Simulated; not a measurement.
Energy ranking of HoPt2 structures

These are results of DFT PBE, scalar-relativistic, plane waves, PAW, and for the lanthanide a 4f-in-core norm-conserving potential, not measurements. All cells share a 690 eV cutoff and Γ-centred k meshes spaced at most about 0.3 Å⁻¹ (about 0.25 or finer for metals, 2π included). No spin polarisation.

Energies over the elements count from the elements' standard structures at the same level, with no fitted energy shifts.

Temperature and zero-point effects are left out. Only the structures computed here compete, so a lower one can exist. Spin–orbit coupling, which can matter for Pt, is left out.

Invented guesses and database cells were relaxed alike, and ends that match in structure were merged. ΔE counts from the first row. Coordination counts all near atoms (those within 1.25 times the shortest distance at each site; a plus sign parts nearer from farther groups). The ends were matched against large subsets of the Crystallography Open Database and the Materials Project, so a missing match doesn't prove that a structure is unreported.

| # | reached from | type and space group | atoms | Å³/atom | coordination | ΔE (meV/atom) | gap on mesh (eV) | in databases |
| --- | --- | --- | --- | --- | --- | --- | --- | --- |
| 1 | a cell as deposited in COD | cubic Laves (C15), Fd-3m (No. 227) | 6 | 18.8 | Ho 16, Pt 6+6 | 0 | 0.00 | COD |
| 2 | random cell | P6/mmm (No. 191) | 3 | 20.7 | Ho 12+2, Pt 3+6 | 150 | 0.00 | no match |
| 3 | TbHg2 type (C2/m), changed on relaxing | Immm (No. 71) | 3 | 18.8 | Ho 12, Pt 12 | 212 | 0.00 | no match |

The lowest: Space group Fd-3m (No. 227), cubic, a = 7.665 Å. Around Ho lie 12 Pt at 3.18 Å and 4 Ho at 3.32 Å; Pt is surrounded by 6 Pt at 2.71 Å and 6 Ho at 3.18 Å. Its energy over the elements is −1.12 eV/atom. It is a structure that the Crystallography Open Database (COD) lists.

```xyz
6
Lattice="0.0000 3.8326 3.8326 3.8326 0.0000 3.8326 3.8326 3.8326 0.0000" Properties=species:S:1:pos:R:3 pbc="T T T"
Ho    0.0000    0.0000    0.0000
Ho    1.9163    1.9163    1.9163
Pt    4.7907    4.7907    4.7907
Pt    4.7907    2.8744    2.8744
Pt    2.8744    2.8744    4.7907
Pt    2.8744    4.7907    2.8744
```

The second: Space group P6/mmm (No. 191), hexagonal, a = 4.434 Å, c = 3.639 Å. Ho is surrounded by 12 Pt at 3.14 Å and 2 Ho at 3.64 Å; around Pt lie 3 Pt at 2.56 Å and 6 Ho at 3.14 Å. Counting all near atoms, the first has Ho 16, Pt 6+6 and the second has Ho 12+2, Pt 3+6. Cells relaxed within their symmetry can be saddle points. Some types were kept out of the candidates beforehand, so the set may lack a known form.

The lanthanide is trivalent by construction, without f bands, f moments or other valences. The reference runs of the other elements, and any phases without the lanthanide, used 420 eV, which shifts energies against them by under 10 meV/atom. The lanthanide's reference is the lowest of its hcp, dhcp and fcc cells.
